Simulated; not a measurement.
Relax this structure to zero stress and force, keeping its symmetry:

```
CELL_PARAMETERS angstrom
-2.92637 2.92637 5.05188
2.92637 -2.92637 5.05188
2.92637 2.92637 -5.05188
ATOMIC_POSITIONS crystal
Zn 0.00000 0.00000 0.00000
Zn 0.75000 0.25000 0.50000
Cl 0.37500 0.33797 0.46297
Cl 0.66203 0.12500 0.03703
Cl 0.87500 0.91203 0.53703
Cl 0.08797 0.62500 0.96297
```

All numbers below come from DFT PBE, scalar-relativistic, plane waves, PAW.

Settings: cutoff 420 eV, Γ-centred mesh 6×6×6 on the computed 6-atom cell, Gaussian smearing of 0.02 eV; no spin polarisation.

Task: What does it relax to?

Result: The volume doesn't move by more than 0.01 Å³/atom to 28.84 Å³/atom, and the energy changes by under 0.1 meV/atom. Final structure:
```cif
data_structure
_symmetry_space_group_name_H-M 'P 1'
_symmetry_Int_Tables_number 1
_cell_length_a 6.5306
_cell_length_b 6.5306
_cell_length_c 6.5306
_cell_angle_alpha 126.756
_cell_angle_beta 126.756
_cell_angle_gamma 78.649
_cell_volume 173.05
loop_
_atom_site_label
_atom_site_type_symbol
_atom_site_fract_x
_atom_site_fract_y
_atom_site_fract_z
_atom_site_occupancy
Zn1 Zn 0.00000 0.00000 0.00000 1
Zn2 Zn 0.75000 0.25000 0.50000 1
Cl1 Cl 0.37500 0.33797 0.46297 1
Cl2 Cl 0.66203 0.12500 0.03703 1
Cl3 Cl 0.87500 0.91203 0.53703 1
Cl4 Cl 0.08797 0.62500 0.96297 1
```

Run time: a run of the PBE cell relaxation behind this (6 atoms in its input) took 6.3 s on 4 threads of Intel Xeon Platinum 8259CL (Skylake/Cascade Lake), with a peak memory of 0.6 GiB. The command was `dft run input.yaml --threads 4 --pin off --max-ram 9216MiB --backend cpu --events-out ev --progress --plain --runs-dir out`. The host was shared with other jobs. The program was a development build.
